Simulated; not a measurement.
The system is Ti3In.

```xyz
4
Lattice="4.1562 0.0000 0.0000 0.0000 4.1562 0.0000 0.0000 0.0000 4.1562" Properties=species:S:1:pos:R:3 pbc="T T T"
In    0.0000    0.0000    0.0000
Ti    2.0781    2.0781    0.0000
Ti    2.0781    0.0000    2.0781
Ti    0.0000    2.0781    2.0781
```

The cell comes from a database or a generator and needn't be the stable form of this composition.

Base run:

```yaml
Program: an electronic-structure code
Functional: PBEsol
Potentials_or_basis: all-electron LAPW, scalar-relativistic
Cutoff: 204 eV (chosen from the basis error)
Basis_error_allowed: 0.002 eV/atom
k_mesh: 7 × 7 × 7
Occupations: fermi-dirac, width 0.05 eV
Spin: no spin polarisation
```

Its results: pressure -3.7 GPa.

Problem. The run is repeated on the same cell with these changes: functional from PBEsol to r2SCAN. What comes out?

Solution. Pressure -0.1 GPa.

Wall-clock times with 4 atoms in the input: PBEsol band structure, 9.8 s; r2SCAN band structure, 12 s. They ran on 2 threads of Arm Neoverse V2. Each time covers all that its run computed. The hosts were shared with other jobs. The program was a development build.
